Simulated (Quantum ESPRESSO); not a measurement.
# MnO (Cm) in Quantum ESPRESSO: a series of runs, part 3 of 3

Quantum ESPRESSO 7.5. The steps go on from the part before.

### 3 Energy-loss spectrum, PBE

pw.in reads:

```
&CONTROL
  calculation = 'scf'
  prefix = 'pwscf'
  outdir = './tmp'
  pseudo_dir = './pseudo'
  tprnfor = .true.
  tstress = .true.
  disk_io = 'low'
/
&SYSTEM
  ibrav = 0
  celldm(1) = 8
  nat = 2
  ntyp = 2
  ecutwfc = 88
  nbnd = 17
  occupations = 'smearing'
  smearing = 'mv'
  degauss = 0.01469973
/
&ELECTRONS
  conv_thr = 4d-10
  electron_maxstep = 120
  mixing_beta = 0.5
  diagonalization = 'cg'
  mixing_mode = 'TF'
/
ATOMIC_SPECIES
Mn    54.9380 Mn_ONCV_PBE-1.2.upf
O     15.9990 O_ONCV_PBE-1.2.upf
CELL_PARAMETERS alat
  0.7018663727813  -0.4055780711839   0.0000000000000
  0.7018663727813   0.4055780711839   0.0000000000000
 -0.4688006003021   0.0000000000000   0.6638393502208
ATOMIC_POSITIONS crystal
Mn     0.5001990000    0.5001990000    0.5006650000
O      0.7498025000    0.7498025000    0.2493360000
K_POINTS automatic
6 6 6 0 0 0
```

scf2.in reads:

```
&CONTROL
  calculation = 'scf'
  prefix = 'pwscf'
  outdir = './tmp'
  pseudo_dir = './pseudo'
  tprnfor = .true.
  tstress = .true.
  disk_io = 'low'
/
&SYSTEM
  ibrav = 0
  celldm(1) = 8
  nat = 2
  ntyp = 2
  ecutwfc = 88
  nbnd = 17
  occupations = 'smearing'
  smearing = 'mv'
  degauss = 0.01469973
/
&ELECTRONS
  conv_thr = 1d-11
  electron_maxstep = 120
  mixing_beta = 0.5
  diagonalization = 'cg'
  mixing_mode = 'TF'
  startingpot = 'file'
  startingwfc = 'file'
/
ATOMIC_SPECIES
Mn    54.9380 Mn_ONCV_PBE-1.2.upf
O     15.9990 O_ONCV_PBE-1.2.upf
CELL_PARAMETERS alat
  0.7018663727813  -0.4055780711839   0.0000000000000
  0.7018663727813   0.4055780711839   0.0000000000000
 -0.4688006003021   0.0000000000000   0.6638393502208
ATOMIC_POSITIONS crystal
Mn     0.5001990000    0.5001990000    0.5006650000
O      0.7498025000    0.7498025000    0.2493360000
K_POINTS automatic
6 6 6 0 0 0
```

eels.in reads:

```
&LR_INPUT
  prefix = 'pwscf'
  outdir = './tmp'
  restart_step = 5000
  restart = .false.
/
&LR_CONTROL
  calculator = 'lanczos'
  approximation = 'RPA_with_CLFE'
  q1 = 0.1945004581
  q2 = 0.1945004581
  q3 = 0.1945004581
  itermax = 600
/
```

spectrum.in reads:

```
&LR_INPUT
  prefix = 'pwscf'
  outdir = './tmp'
  eels = .true.
  itermax0 = 600
  itermax = 20000
  extrapolation = 'osc'
  epsil = 0.02
  units = 1
  start = 0
  end = 40
  increment = 0.2
/
```

spectrum_short.in reads:

```
&LR_INPUT
  prefix = 'pwscf'
  outdir = './tmp'
  eels = .true.
  itermax0 = 400
  itermax = 20000
  extrapolation = 'osc'
  epsil = 0.02
  units = 1
  start = 0
  end = 40
  increment = 0.2
/
```

Potentials or basis: SG15 PBE 1.2.

Command:

```bash
$ OMP_NUM_THREADS=1 pw.x -in pw.in > pw.out
$ OMP_NUM_THREADS=1 pw.x -in scf2.in > scf2.out
$ OMP_NUM_THREADS=1 turbo_eels.x -in eels.in > eels.out
$ OMP_NUM_THREADS=1 turbo_spectrum.x -in spectrum.in > spectrum.out
$ OMP_NUM_THREADS=1 turbo_spectrum.x -in spectrum_short.in > spectrum_short.out
```

pw.out:

```text
This program is part of the open-source Quantum ESPRESSO suite
     for quantum simulation of materials; please cite
[... 9 lines left out ...]
     --------------------
     sticks:   dense  smooth     PW     G-vecs:    dense   smooth      PW
     Sum        1027    1027    313                21595    21595    3799

     Using Slab Decomposition

     bravais-lattice index     =            0
     lattice parameter (alat)  =       8.0000  a.u.
     unit-cell volume          =     193.5048 (a.u.)^3
     number of atoms/cell      =            2
     number of atomic types    =            2
     number of electrons       =        21.00
     number of Kohn-Sham states=           17
     kinetic-energy cutoff     =      88.0000  Ry
     charge density cutoff     =     352.0000  Ry
     scf convergence threshold =      4.0E-10
     mixing beta               =       0.5000
     number of iterations used =            8  TF        mixing
     Exchange-correlation= PBE
                           (   1   4   3   4   0   0   0)

     celldm(1)=   8.000000  celldm(2)=   0.000000  celldm(3)=   0.000000
     celldm(4)=   0.000000  celldm(5)=   0.000000  celldm(6)=   0.000000

     crystal axes: (cart. coord. in units of alat)
               a(1) = (   0.701866  -0.405578   0.000000 )
               a(2) = (   0.701866   0.405578   0.000000 )
               a(3) = (  -0.468801   0.000000   0.663839 )

     reciprocal axes: (cart. coord. in units 2 pi/alat)
               b(1) = (  0.712386 -1.232808  0.503084 )
               b(2) = (  0.712386  1.232808  0.503084 )
               b(3) = ( -0.000000  0.000000  1.506389 )

     PseudoPot. # 1 for Mn read from file:
     Mn_ONCV_PBE-1.2.upf
     Pseudo is Norm-conserving, Zval = 15.0
     Generated using ONCVPSP code by D. R. Hamann
     Using radial grid of  602 points,  6 beta functions with:
                l(1) =   0
                l(2) =   0
                l(3) =   1
                l(4) =   1
                l(5) =   2
                l(6) =   2

     PseudoPot. # 2 for O  read from file:
     O_ONCV_PBE-1.2.upf
     Pseudo is Norm-conserving, Zval =  6.0
     Generated using ONCVPSP code by D. R. Hamann
     Using radial grid of  602 points,  4 beta functions with:
                l(1) =   0
                l(2) =   0
                l(3) =   1
                l(4) =   1

     atomic species   valence    mass     pseudopotential
     Mn               15.00    54.93800     Mn( 1.00)
     O                 6.00    15.99900     O ( 1.00)

      2 Sym. Ops. (no inversion) found

   Cartesian axes

     site n.     atom                  positions (alat units)
         1        Mn     tau(   1) = (   0.4674337  -0.0000000   0.3323611  )
         2        O      tau(   2) = (   0.9356335  -0.0000000   0.1655190  )

     number of k points=    68  Marzari-Vanderbilt smearing, width (Ry)=  0.0147
                       cart. coord. in units 2pi/alat
        k(    1) = (   0.0000000   0.0000000   0.0000000), wk =   0.0092593
        k(    2) = (   0.0000000   0.0000000   0.2510648), wk =   0.0185185
        k(    3) = (   0.0000000   0.0000000   0.5021295), wk =   0.0185185
        k(    4) = (   0.0000000   0.0000000  -0.7531943), wk =   0.0092593
        k(    5) = (   0.1187311   0.2054680   0.0838474), wk =   0.0370370
        k(    6) = (   0.1187311   0.2054680   0.3349121), wk =   0.0370370
[... 60 lines left out ...]
        k(   67) = (  -0.7123863   0.0000000  -0.0009547), wk =   0.0185185
        k(   68) = (  -0.7123863   0.0000000  -1.2562785), wk =   0.0092593

     Dense  grid:    21595 G-vectors     FFT dimensions: (  40,  40,  40)

     Initial potential from superposition of free atoms

     starting charge      20.9443, renormalised to      21.0000
     Starting wfcs are random

     Self-consistent Calculation

     iteration #  1     ecut=    88.00 Ry     beta= 0.50
     CG style diagonalization
     c_bands:  1 eigenvalues not converged
     c_bands:  2 eigenvalues not converged
     c_bands:  1 eigenvalues not converged
     c_bands:  3 eigenvalues not converged
     c_bands:  1 eigenvalues not converged
     c_bands:  2 eigenvalues not converged
[... 21 lines left out ...]
     c_bands:  1 eigenvalues not converged
     c_bands:  2 eigenvalues not converged
     ethr =  1.00E-02,  avg # of iterations = 12.2

     total energy              =    -230.62774401 Ry
     estimated scf accuracy    <       0.35432514 Ry

     iteration #  2     ecut=    88.00 Ry     beta= 0.50
     CG style diagonalization
     ethr =  1.69E-03,  avg # of iterations =  3.7

     total energy              =    -230.88590400 Ry
     estimated scf accuracy    <       0.14764870 Ry

     iteration #  3     ecut=    88.00 Ry     beta= 0.50
     CG style diagonalization
     ethr =  7.03E-04,  avg # of iterations =  3.1
[... 88 lines left out ...]
     iteration # 16     ecut=    88.00 Ry     beta= 0.50
     CG style diagonalization
     ethr =  9.23E-11,  avg # of iterations =  3.3

     total energy              =    -230.90818347 Ry
     estimated scf accuracy    <          8.3E-09 Ry

     iteration # 17     ecut=    88.00 Ry     beta= 0.50
     CG style diagonalization
     ethr =  3.96E-11,  avg # of iterations =  3.0

     total energy              =    -230.90818346 Ry
     estimated scf accuracy    <          5.3E-09 Ry

     iteration # 18     ecut=    88.00 Ry     beta= 0.50
     CG style diagonalization
     ethr =  2.52E-11,  avg # of iterations =  3.2

     total energy              =    -230.90818347 Ry
     estimated scf accuracy    <          5.3E-10 Ry

     iteration # 19     ecut=    88.00 Ry     beta= 0.50
     CG style diagonalization
     ethr =  2.52E-12,  avg # of iterations =  4.4

     total energy              =    -230.90818347 Ry
     estimated scf accuracy    <          7.3E-10 Ry

     iteration # 20     ecut=    88.00 Ry     beta= 0.50
     CG style diagonalization
     ethr =  2.52E-12,  avg # of iterations =  3.1

     End of self-consistent calculation

          k = 0.0000 0.0000 0.0000 (  2733 PWs)   bands (ev):

   -70.2092 -38.9434 -38.9401 -38.9389 -10.2512   3.9908   4.0038   4.0060
     8.7296   8.7511   8.7564  10.5528  10.5529  10.5569  22.0133  22.0843
    22.0852

          k = 0.0000 0.0000 0.2511 (  2704 PWs)   bands (ev):

   -70.2088 -38.9497 -38.9410 -38.9398 -10.1665   3.6155   4.0627   4.0656
     8.7089   8.7129   9.5108  10.3920  10.4664  10.4671  19.8415  22.1829
    22.1886

          k = 0.0000 0.0000 0.5021 (  2695 PWs)   bands (ev):

   -70.2079 -38.9624 -38.9430 -38.9418  -9.9961   3.1664   4.1680   4.1721
     8.7547   8.7567   9.1215  10.1758  10.1761  12.0843  16.9234  21.9036
    21.9202

          k = 0.0000 0.0000-0.7532 (  2692 PWs)   bands (ev):

   -70.2074 -38.9688 -38.9440 -38.9427  -9.9105   3.0391   4.2130   4.2178
     8.6937   8.8848   8.8852   9.9305   9.9312  13.9467  14.9663  21.6306
    21.6497

          k = 0.1187 0.2055 0.0838 (  2704 PWs)   bands (ev):

   -70.2088 -38.9468 -38.9438 -38.9401 -10.1660   3.6246   4.0516   4.0633
     8.7078   8.7132   9.5190  10.3882  10.4682  10.4705  19.8849  22.1279
    22.1797

          k = 0.1187 0.2055 0.3349 (  2697 PWs)   bands (ev):

   -70.2082 -38.9549 -38.9459 -38.9409 -10.0534   3.3634   4.0516   4.1482
     8.5718   8.8126   9.6551   9.8086  10.4243  11.4035  19.0535  19.6598
    22.9172

          k = 0.1187 0.2055 0.5860 (  2696 PWs)   bands (ev):

   -70.2074 -38.9643 -38.9483 -38.9430  -9.9131   3.2528   4.0070   4.2453
     8.6578   8.6714   8.9973   9.6530  10.1297  13.5253  16.5238  19.4639
    21.9927

          k = 0.1187 0.2055-0.6693 (  2704 PWs)   bands (ev):

   -70.2072 -38.9664 -38.9475 -38.9443  -9.8854   3.2028   4.0600   4.2646
     8.4525   8.8328   8.9032   9.8330   9.8455  14.1357  15.8312  19.9531
    21.4825
[... 307 lines left out ...]
          k =-0.1187-1.0273-0.3349 (  2694 PWs)   bands (ev):

   -70.2072 -38.9592 -38.9520 -38.9474  -9.8860   3.2629   4.0243   4.2868
     8.3262   8.7636   9.1223   9.5129  10.0476  13.5808  18.0121  18.3927
    21.0970

          k =-0.0000-0.8219-0.0000 (  2688 PWs)   bands (ev):

   -70.2069 -38.9601 -38.9556 -38.9485  -9.8311   3.5121   3.7867   4.3273
     8.0483   8.7559   9.0386   9.4465   9.8651  15.3761  16.4897  17.7719
    21.5125

          k =-0.0000-0.8219 0.2511 (  2693 PWs)   bands (ev):

   -70.2069 -38.9615 -38.9527 -38.9499  -9.8312   3.4724   3.8289   4.3309
     8.1109   8.6508   9.0190   9.4590   9.9034  15.3739  16.2796  18.4836
    20.3971

          k =-0.0000-0.8219 0.5021 (  2687 PWs)   bands (ev):

   -70.2069 -38.9606 -38.9554 -38.9481  -9.8314   3.5094   3.7866   4.3305
     8.0500   8.7565   9.0352   9.4469   9.8651  15.3778  16.4960  17.7491
    21.5278

          k =-0.0000-0.8219-0.7532 (  2698 PWs)   bands (ev):

   -70.2069 -38.9615 -38.9536 -38.9490  -9.8315   3.4719   3.8279   4.3335
     8.1114   8.6491   9.0174   9.4577   9.9057  15.3743  16.2793  18.4739
    20.4041

          k =-0.7124 0.0000-0.5031 (  2698 PWs)   bands (ev):

   -70.2067 -38.9657 -38.9516 -38.9496  -9.8054   2.9795   4.4084   4.4173
     7.9774   9.0345   9.0946   9.4000   9.4038  14.0967  17.5190  19.5478
    21.3664

          k =-0.7124 0.0000-0.2520 (  2694 PWs)   bands (ev):

   -70.2069 -38.9623 -38.9537 -38.9482  -9.8321   3.1379   4.2032   4.3604
     8.0398   8.9126   8.9890   9.6049   9.6401  14.1276  17.6939  18.6345
    21.3589

          k =-0.7124 0.0000-0.0010 (  2703 PWs)   bands (ev):

   -70.2072 -38.9629 -38.9503 -38.9454  -9.8837   3.2079   4.0539   4.2543
     8.4575   8.8404   8.9097   9.8284   9.8524  14.1461  15.8324  19.9499
    21.4445

          k =-0.7124 0.0000-1.2563 (  2692 PWs)   bands (ev):

   -70.2074 -38.9655 -38.9463 -38.9441  -9.9086   3.0478   4.2047   4.2055
     8.6997   8.8825   8.8925   9.9302   9.9418  13.9464  14.9914  21.5914
    21.6065

     the Fermi energy is     9.0835 ev

!    total energy              =    -230.90818347 Ry
     estimated scf accuracy    <          7.6E-11 Ry
     smearing contrib. (-TS)   =       0.00153608 Ry
     internal energy E=F+TS    =    -230.90971955 Ry

     The total energy is F=E-TS. E is the sum of the following terms:
     one-electron contribution =    -125.71085445 Ry
     hartree contribution      =      69.38979703 Ry
     xc contribution           =     -28.53542468 Ry
     ewald contribution        =    -146.05323744 Ry

     convergence has been achieved in  20 iterations

     Forces acting on atoms (cartesian axes, Ry/au):

     atom    1 type  1   force =     0.00000703    0.00000000   -0.00054454
     atom    2 type  2   force =    -0.00000703   -0.00000000    0.00054454

     Total force =     0.000770     Total SCF correction =     0.000001

     Computing stress (Cartesian axis) and pressure

          total   stress  (Ry/bohr**3)                   (kbar)     P=     -343.28
  -0.00232659   0.00000000   0.00000261         -342.25        0.00        0.38
   0.00000000  -0.00233062   0.00000000            0.00     -342.85        0.00
   0.00000261   0.00000000  -0.00234354            0.38        0.00     -344.75

=------------------------------------------------------------------------------=
   JOB DONE.
=------------------------------------------------------------------------------=
```

Run time: 65 min. Hardware: 1 thread of Arm Neoverse V1, shared host; peak memory 1.7 GiB.

What came out:

* Free energy: -3141.6659 eV
* Pressure: -34.3 GPa
* Largest force: 0.014 eV/Å
* Band gap on the k mesh: none (metal or under the smearing width)
* Peak of the energy-loss function: 17.8 eV

Forces in eV/Å, atoms in the order of the input:
```
Mn   0.000  0.000 -0.014
O    0.000  0.000  0.014
```

Stress tensor (GPa, compression positive):
```
-34.22   0.00   0.04
  0.00 -34.28   0.00
  0.04   0.00 -34.47
```

Levels at points of the mesh, in eV from the Fermi level:
| k point | band 7 | band 8 | band 9 | band 10 | band 11 | band 12 | band 13 | band 14 | band 15 | band 16 |
| --- | --- | --- | --- | --- | --- | --- | --- | --- | --- | --- |
| (0.00, 0.00, 0.00) | -5.08 | -5.08 | -0.35 | -0.33 | -0.33 | 1.47 | 1.47 | 1.47 | 12.93 | 13.00 |
| (0.00, 0.00, -0.50) | -4.87 | -4.87 | -0.39 | -0.20 | -0.20 | 0.85 | 0.85 | 4.86 | 5.88 | 12.55 |
| (0.00, -0.50, 0.00) | -4.88 | -4.87 | -0.38 | -0.20 | -0.19 | 0.84 | 0.86 | 4.86 | 5.91 | 12.50 |
| (0.00, -0.50, -0.50) | -4.67 | -4.66 | -1.11 | -0.05 | 0.01 | 0.32 | 0.32 | 5.01 | 8.41 | 10.48 |
| (-0.50, -0.50, 0.00) | -4.68 | -4.67 | -1.11 | -0.05 | 0.01 | 0.32 | 0.32 | 5.01 | 8.44 | 10.46 |
| (-0.50, -0.50, -0.50) | -4.88 | -4.88 | -0.38 | -0.20 | -0.19 | 0.85 | 0.86 | 4.86 | 5.91 | 12.51 |

Energy-loss function at q = [0.28868, 0.28868, 0.28868] (Å⁻¹, cartesian):
| energy (eV) | loss |
| --- | --- |
| 0.0 | 0.000 |
| 1.8 | 0.012 |
| 3.4 | 0.142 |
| 5.2 | 0.254 |
| 7.0 | 0.354 |
| 8.6 | 0.542 |
| 10.4 | 0.625 |
| 12.2 | 0.487 |
| 13.8 | 0.477 |
| 15.6 | 0.666 |
| 17.4 | 0.868 |
| 19.0 | 0.840 |
| 20.8 | 0.734 |
| 22.4 | 0.599 |
| 24.2 | 0.461 |
| 26.0 | 0.414 |
| 27.6 | 0.453 |
| 29.4 | 0.546 |
| 31.2 | 0.605 |
| 32.8 | 0.564 |
| 34.6 | 0.426 |
| 36.4 | 0.309 |
| 38.0 | 0.264 |
| 39.8 | 0.260 |

Caveat: the k mesh is coarse (spacing up to 0.37 Å⁻¹), so the values aren't converged; the Lanczos chain is short for so many electrons, so humps in the spectrum may be artefacts; the pressure on the cell as given is tens of GPa; an odd number of electrons without spin polarisation forces a metal; a magnetic or distorted state may lie lower; the run has no spin polarisation; semilocal functionals often make such compounds metallic where correlation or magnetic order opens a gap, which also shifts bond lengths.
